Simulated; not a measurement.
Input and command of a plane-wave DFT calculation:

```yaml
crystal:
  lattice:
    - [3.0, 0.0, 0.0]
    - [0.0, 3.0, 0.0]
    - [0.0, 0.0, 3.38]
  atoms:
    - { symbol: Nb, position: [0.0, 0.0, 0.0] }
    - { symbol: Ru, position: [0.5, 0.5, 0.5] }
basis:
  ecutwfc: 420
kpoints:
  mp_grid: { grid: [14, 14, 12] }
hamiltonian:
  xc: pbesol
scf:
  occupations: { method: gaussian, width: 0.1 }
output:
  forces: true
  stress: true
  eigenvalues: true
  populations: true
```

```bash
dft run input.yaml --threads 1 --pin off --max-ram 2560MiB --backend cpu --events-out ev --progress --plain --runs-dir out
```

Processor: Arm Neoverse V1, 1 thread, on a host shared with other jobs.

Question: How long does it run, and how much memory does it take?

Answer: About 9.1 s on 1 thread of Arm Neoverse V1, on a shared host, peak memory 0.4 GiB. It solves 19 bands at 252 k points (the mesh reduced by symmetry) with about 595 plane waves, in 6 SCF iterations.
